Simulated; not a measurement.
**HfH₂: course of a relaxation**

Method: DFT PBE, scalar-relativistic, plane waves, PAW. (420 eV cutoff, 10×10×8 k-mesh, Gaussian smearing of 0.10 eV, no spin polarisation)

What was changed: biaxial strain in the a-b plane, c and atoms relaxed: +3.0 %.

Spin–orbit coupling is left out, which can shift energies with elements as heavy as these.

Input:

```yaml
crystal:
  lattice:
    - [3.5959481128, 0.0, 0.0]
    - [0.0, 3.5959481128, 0.0]
    - [0.0, 0.0, 4.2308828205]
  atoms:
    - { symbol: Hf, position: [0.0, 0.0, 0.0] }
    - { symbol: Hf, position: [0.5, 0.5, 0.5] }
    - { symbol: H, position: [0.0, 0.5, 0.25] }
    - { symbol: H, position: [0.5, 0.0, 0.25] }
    - { symbol: H, position: [0.5, 0.0, 0.75] }
    - { symbol: H, position: [0.0, 0.5, 0.75] }
basis:
  ecutwfc: 420
kpoints:
  mp_grid: { grid: [10, 10, 8] }
hamiltonian:
  xc: pbe
scf:
  occupations: { method: gaussian, width: 0.1 }
output:
  forces: true
  stress: true
  eigenvalues: true
relax:
  adjacent_minimum: "off"
  f_tol: 0.008
  max_steps: 40
  cell: { stress_tol: 0.05, fix: [a, b, gamma] }
```

F is the free energy. Steps run on the plane waves of an earlier cell, but the last one, and at times one on the way, on a freshly chosen basis, so a repeated geometry can differ a little in energy. The held parts of the cell keep their stress, so P needn't end at zero.

At step 2 the energy rises: a step can overshoot before the optimiser corrects it.

Steps:

```csv
step,F − F(1) (eV),largest force component (eV/Å),V (Å³/atom),P (GPa)
1,0.0000,0.000,9.118,-6.08
2,0.0166,0.000,8.684,-0.16
3,-0.0102,0.000,8.967,-4.16
4,-0.0103,0.000,8.960,-4.07
5,-0.0092,0.000,8.960,-4.08
```

Relaxed structure:

```cif
data_structure
_symmetry_space_group_name_H-M 'P 1'
_symmetry_Int_Tables_number 1
_cell_length_a 3.5959
_cell_length_b 3.5959
_cell_length_c 4.1575
_cell_angle_alpha 90.000
_cell_angle_beta 90.000
_cell_angle_gamma 90.000
_cell_volume 53.76
loop_
_atom_site_label
_atom_site_type_symbol
_atom_site_fract_x
_atom_site_fract_y
_atom_site_fract_z
_atom_site_occupancy
Hf1 Hf 0.00000 0.00000 0.00000 1
Hf2 Hf 0.50000 0.50000 0.50000 1
H1 H 0.00000 0.50000 0.25000 1
H2 H 0.50000 0.00000 0.25000 1
H3 H 0.50000 0.00000 0.75000 1
H4 H 0.00000 0.50000 0.75000 1
```

It takes space group I4/mmm (No. 139, tetragonal). Conventional cell: a = 3.596 Å, b = 3.596 Å, c = 4.157 Å, α = 90.00°, β = 90.00°, γ = 90.00°. Hf (site symmetry 4/mmm) has 8 H at 2.08 Å as nearest neighbours. H (site symmetry -4m2) has 4 Hf at 2.08 Å and 2 H at 2.08 Å as nearest neighbours.

The run converged. The run took about 70 core-seconds.